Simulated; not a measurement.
**MnRh: the effect of functional**

MnRh:

```
CELL_PARAMETERS angstrom
3.08406 0.00000 0.00000
0.00000 3.08406 0.00000
0.00000 0.00000 3.08406
ATOMIC_POSITIONS crystal
Rh 0.50000 0.50000 0.50000
Mn 0.00000 0.00000 0.00000
```

The cell isn't the ideal one: volume scaled by 1.04.

Alike in all runs:

| Quantity | Value |
| --- | --- |
| Program | unnamed code |
| Task | single point |
| Potentials or basis | built-in PAW |
| k mesh | 9 × 9 × 9 |
| Occupations | fermi-dirac, width 0.05 eV |
| Spin | collinear spin, ferromagnetic start |
| Starting moments | [0.6, 4.0] μB |

```csv
functional,cutoff,pressure (GPa),moment (μB)
LDA,420 eV (not typed: the program's choice for these potentials),-21.6,4.09
PBEsol,420 eV (not typed: the program's choice for these potentials),?,?
r2SCAN,500 eV (not typed: the program's choice for these potentials),-9.4,4.22
```

Question: What does the run with functional PBEsol give?

Answer: Pressure -15.8 GPa; moment 4.09 μB.

Caveats: the PAW data sets come from PBE, with cores solved anew for the run's functional, which leaves a small shift of forces and pressure; the magnetic or orbital state may not be the lowest (some runs).

Runs at the PBE level aren't shown here.

Wall time of the runs with 2 atoms in the input: PBEsol single point, 4.5 s; LDA single point, 5.2 s; r2SCAN single point, 8.7 s. They ran on one thread of Intel Xeon at 2.3 GHz. Each time covers all that its run computed. The hosts were shared, and the program was a development build.
